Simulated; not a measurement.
# PrSi2Rh2 (I4/mmm): a series of runs, part 2 of 2

The steps go on from the part before.

### Step 3. Band structure, PBEsol, non-collinear spin, ferromagnetic start, spin-orbit coupling

The input, input.yaml:

```yaml
crystal:
  lattice:
    - [-2.0532418317, 2.0532418317, 5.0911642114]
    - [2.0532418317, -2.0532418317, 5.0911642114]
    - [2.0532418317, 2.0532418317, -5.0911642114]
  atoms:
    - { symbol: Pr, position: [0.0, 0.0, 0.0], spin: 2.0, spin_axis: [0.0, 0.0, 2.0] }
    - { symbol: Rh, position: [0.25, 0.75, 0.5], spin: 0.6, spin_axis: [0.0, 0.0, 0.6] }
    - { symbol: Rh, position: [0.75, 0.25, 0.5], spin: 0.6, spin_axis: [0.0, 0.0, 0.6] }
    - { symbol: Si, position: [0.37338464, 0.37338464, 0.0] }
    - { symbol: Si, position: [0.62661536, 0.62661536, 0.0] }
hamiltonian:
  xc: pbesol
  pseudopotentials: { kind: paw_fr }
magnetization:
  noncollinear: true
  spin_orbit: true
kpoints:
  mp_grid: { grid: [9, 9, 9] }
  band_path:
    path:
      - [[0.0, 0.0, 0.0], [0.0, 0.0, 0.5], [-0.0813234888, 0.0813234888, 0.5], [-0.2906617444, 0.2906617444, 0.2906617444], [0.0, 0.0, 0.0], [0.5, 0.5, -0.5], [0.2906617444, 0.7093382556, -0.2906617444], [0.0, 0.5, 0.0], [0.25, 0.25, 0.25], [0.5, 0.5, -0.0813234888], [0.5, 0.5, -0.5]]
      - [[0.0, 0.0, 0.5], [0.25, 0.25, 0.25]]
    npoints: 14
scf:
  occupations: { method: fermi_dirac, width: 0.05 }
  n_extra_bands: 12
output:
  forces: true
  stress: true
  eigenvalues: true
  fatbands: false
```

Potentials or basis: built-in PAW.

Run with:

```sh
> dft run input.yaml --threads 2 --pin off --max-ram 5632MiB --backend cpu --events-out ev --progress --plain --runs-dir out
```

Output:

```text
Warning: output.stress: scf.convergence.dr2_threshold = 1e-7 eV (the SCF's general default) is looser than the 5e-10 eV advised for a printed stress (1e-10 eV for each atom of the cell: 5). What an SCF threshold leaves in a stress goes as its square root, and in the free energy as the threshold itself, and one threshold admits the most on a small cell: of the crystals measured, under no hybrid functional and no lock of the moments, on runs that ended without the residual-converged pass, on stresses that held no estimate of that error, the worst erred by over 100 MPa in a component at 1e-7 eV an atom and by under 5 at 1e-10. Set scf.convergence.dr2_threshold to 5e-10 eV or tighter. The threshold is an SCF's pass mark: one that does not reach it within its budget of iterations ends unconverged, or closes short of it on a stop that the run arms, and scf.convergence.dr2_threshold's page says what that costs each kind of run
Warning: RAYON_NUM_THREADS=2 ignored (pool sized by the plan → 2); use --threads N
basis.fft_grid_basis auto: the FFT boxes are laid along the combinations [[1, 0, 1], [0, 1, 1], [0, 0, 1]] of the cell's own vectors, 4.106, 4.106 and 5.861 Å long. The dense box has 30×30×40 points. Along the cell's own vectors, as sized, it would have 40×40×40, 1.78 times as many. Of the 8 symmetry operations that the crystal satisfies within crystal.symmetry.tolerance (time reversal apart; of a slab, those that keep its plane) the dense box along the cell's own vectors carries 8, and the one as laid loses 6 of those. basis.fft_grid_basis: typed keeps the cell's own vectors: state it where this run's energies or levels are differenced outside the engine with another run's, or held beside a run that keeps those vectors.
scf.n_extra_bands = 12 over 55 filled bands (N_el = 55.0): the run solves 67 bands
Engine: dft, x86_64-unknown-linux-gnu
Pseudopotentials: kind: paw_fr
[... 98 lines left out ...]
  atom   3  Rh     0.00000000     0.00000000     0.00000000
  atom   4  Si     0.00000000    -0.00000000     0.20285471
  atom   5  Si     0.00000000     0.00000000    -0.20285471
  max |Σ_I F_I| component: 2.78e-17 eV/Å
--- Stress (GPa, compression-positive) ---
       -5.750193       0.000000       0.000000
        0.000000      -5.750193      -0.000000
        0.000000      -0.000000      -5.266549
  P = ⅓ Tr σ = -5.5890 GPa (-55.890 kbar)
--- Band table (eV; the first three rows and the last of 75) ---
  k-point 0: bands = ["-63.3976", "-63.3884", "-63.3689", "-63.3598", "-34.0820", "-34.0804", "-33.9983", "-33.9963", "-30.2546", "-30.2494", "-30.0942", "-30.0826", "-30.0710", "-30.0657", "-30.0639", "-30.0529", "-20.4141", "-19.5575", "-4.2829", "-4.0377", "-1.5201", "-1.3453", "-1.1702", "-0.8606", "4.8825", "4.9204", "7.5096", "7.5122", "9.2088", "9.2481", "10.6336", "10.6384", "10.7577", "10.7776", "10.7950", "10.8142", "12.5574", "12.6189", "12.6692", "12.6753", "12.7603", "12.7639", "13.0405", "13.0946", "13.6078", "13.6283", "13.9247", "13.9341", "14.2949", "14.3486", "14.3785", "14.4419", "14.7020", "14.9029", "14.9701", "15.0692", "15.1446", "15.1503", "15.4422", "15.6684", "15.7357", "15.8014", "15.8504", "16.2723", "16.4708", "16.5568", "16.6596"]
  k-point 1: bands = ["-63.3959", "-63.3867", "-63.3706", "-63.3614", "-34.0773", "-34.0756", "-34.0033", "-34.0013", "-30.2447", "-30.2396", "-30.0923", "-30.0842", "-30.0812", "-30.0805", "-30.0619", "-30.0528", "-20.4104", "-19.5536", "-4.3011", "-4.0492", "-1.5661", "-1.3619", "-1.1759", "-0.9116", "5.1322", "5.1748", "7.5759", "7.5776", "9.4356", "9.4745", "10.4262", "10.4460", "10.9121", "10.9239", "10.9308", "10.9511", "11.9503", "11.9736", "12.3693", "12.3997", "12.9857", "13.0072", "13.2572", "13.2936", "13.5204", "13.5557", "13.6595", "13.6639", "13.7920", "13.8090", "14.4017", "14.4868", "14.6892", "14.8935", "15.0332", "15.1450", "15.4283", "15.5155", "15.5494", "15.6550", "15.7128", "15.8113", "15.8865", "16.0392", "16.4798", "16.5473", "16.6438"]
  k-point 2: bands = ["-63.3916", "-63.3824", "-63.3748", "-63.3656", "-34.0653", "-34.0636", "-34.0162", "-34.0142", "-30.2228", "-30.2183", "-30.1221", "-30.1201", "-30.0833", "-30.0724", "-30.0559", "-30.0480", "-20.4013", "-19.5436", "-4.3440", "-4.0768", "-1.6674", "-1.3967", "-1.1859", "-1.0210", "5.7148", "5.7635", "7.7350", "7.7354", "9.6327", "9.6644", "10.4014", "10.4394", "11.2742", "11.2801", "11.3503", "11.3574", "11.3723", "11.3873", "11.5698", "11.5819", "12.7702", "12.7798", "13.1004", "13.1412", "13.2217", "13.2371", "13.3816", "13.3825", "13.4705", "13.5243", "14.4971", "14.5654", "14.7309", "14.9093", "15.1601", "15.3226", "15.4103", "15.4625", "15.6604", "15.6840", "15.8015", "15.8154", "15.8190", "15.9383", "15.9526", "16.5473", "16.6277"]
  k-point 74: bands = ["-63.3967", "-63.3875", "-63.3698", "-63.3606", "-34.0796", "-34.0779", "-34.0009", "-33.9989", "-30.2494", "-30.2442", "-30.0933", "-30.0817", "-30.0768", "-30.0715", "-30.0653", "-30.0542", "-20.4099", "-19.5530", "-4.2984", "-4.0602", "-1.5357", "-1.3998", "-1.2407", "-0.8758", "6.0283", "6.0722", "6.3765", "6.4079", "9.6342", "9.6689", "10.5335", "10.5475", "10.6114", "10.6255", "10.7694", "10.7789", "11.5496", "11.5627", "11.9987", "12.0532", "12.3009", "12.3267", "12.5709", "12.5985", "13.8255", "13.8367", "14.3362", "14.3846", "14.4349", "14.4616", "15.0546", "15.1611", "15.2132", "15.3357", "15.5295", "15.6889", "15.7692", "15.8332", "15.8880", "16.0363", "16.1844", "16.5138", "16.5500", "16.5876", "16.7045", "16.8672", "16.8891"]
```

Run time: 4.2 min. Hardware: 2 threads of Intel Xeon Platinum 8488C (Sapphire Rapids), shared host; peak memory 1.2 GiB.

What came out:

```
Free energy            : -20777.3773 eV
Pressure               : -5.6 GPa
Band gap on the k mesh : none (metal or under the smearing width)
Net moment             : 1.99 μB per cell
Absolute moment        : 2.13 μB per cell
```

Levels at the corners of the path, in eV from the Fermi level:
```tsv
point	band 53	band 54	band 55	band 56	band 57	band 58	band 59	band 60
Γ	-0.63	-0.43	-0.36	-0.26	-0.19	-0.18	0.11	0.34
X	-0.95	-0.83	-0.17	-0.12	0.06	0.17	0.39	0.41
Y	-0.83	-0.82	-0.16	-0.09	0.11	0.18	0.39	0.41
S	-0.13	0.01	0.06	0.18	0.24	0.35	0.38	0.46
Γ	-0.63	-0.43	-0.36	-0.26	-0.19	-0.18	0.11	0.34
Z	-0.17	-0.15	-0.07	0.07	0.19	0.45	0.56	0.74
S1	-0.13	0.01	0.06	0.18	0.24	0.35	0.38	0.46
N	-0.23	-0.12	-0.09	0.06	0.12	0.22	0.41	0.47
P	-1.15	-1.03	-0.15	-0.13	0.06	0.17	0.40	0.46
Y1	-0.83	-0.82	-0.16	-0.09	0.11	0.18	0.39	0.41
Z	-0.17	-0.15	-0.07	0.07	0.19	0.45	0.56	0.74
X	-0.95	-0.83	-0.17	-0.12	0.06	0.17	0.39	0.41
P	-1.15	-1.03	-0.15	-0.13	0.06	0.17	0.40	0.46
```

Moments on the atoms (μB; x, y, z):
```
Pr   0.00  0.00  1.73
Rh   0.00  0.00 -0.01
Rh   0.00  0.00 -0.01
Si   0.00  0.00  0.01
Si   0.00  0.00  0.01
```

Caveat: the magnetic or orbital state may not be the lowest; without U or exact exchange the f levels are misplaced, which can close gaps and shift moments and volumes; the PAW data sets come from PBE, with cores solved anew for the run's functional, which leaves a small shift of forces and pressure; the thresholds are loose for stress. The state reached can hang on the start; a lower one may exist.
